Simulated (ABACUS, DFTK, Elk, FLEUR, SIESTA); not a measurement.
**Equation of state of Li2S under PBEsol**

It takes space group Fm-3m (No. 225, cubic). Conventional cell: a = 5.689 Å, b = 5.689 Å, c = 5.689 Å, α = 90.00°, β = 90.00°, γ = 90.00°. S (site symmetry m-3m) is surrounded by 8 Li at 2.46 Å. Li (site symmetry -43m) is surrounded by 4 S at 2.46 Å.

The cell was scaled at fixed shape and fractions and run with SIESTA, files PseudoDojo sr-pbesol-0.4.1-standard, DZP (energy shift 0.003 Ry; two zetas on semicore shells); PBEsol, k mesh 8 × 8 × 8 on the cell of 3 atoms, fermi-dirac occupations of 0.05 eV, no spin polarisation, no spin-orbit coupling. Energies are those that the program minimises, any entropy of the smearing included.

```tsv
V (Å³/atom)	energy over the lowest row (meV/atom)
14.4230	9.996
14.7298	4.848
15.0367	1.566
15.3436	0.010
15.6504	0.000
15.9573	?
16.2642	4.108
```

Fit the third-order Birch-Murnaghan form, give V0, B0 and B′, and predict the energy left open.

With y = (V0/V)^(2/3), E = E0 + (9 V0 B0/16) [(y - 1)³ B′ + (y - 1)² (6 - 4y)]. Least squares through the rows shown give V0 = 15.4973 Å³/atom, E0 = -0.182 meV, B0 = 39.10 GPa (1 eV/Å³ = 160.218 GPa) and B′ = 3.75, with a largest miss of 0.005 meV. At V = 15.9573 the form with these constants gives 1.409 meV; the run gave 1.395 meV an atom. Other set-ups at this level, from all their volumes (Å³/atom, GPa): ABACUS, PseudoDojo NC SR 0.4.1 PBEsol standard, plane waves: V0 15.070, B0 42.18; DFTK, PseudoDojo SR PBEsol 0.4.1 standard (PBEsol): V0 15.070, B0 42.17; Elk, all-electron APW+lo, large basis: V0 15.061, B0 42.12; FLEUR, all-electron, FLAPW: V0 15.060, B0 42.09.

Wall times with 3 atoms in the input, where recorded: PBEsol equation of state in SIESTA, 5.4 min on one thread. Each time covers all that its run computed. The hosts were shared with other jobs.
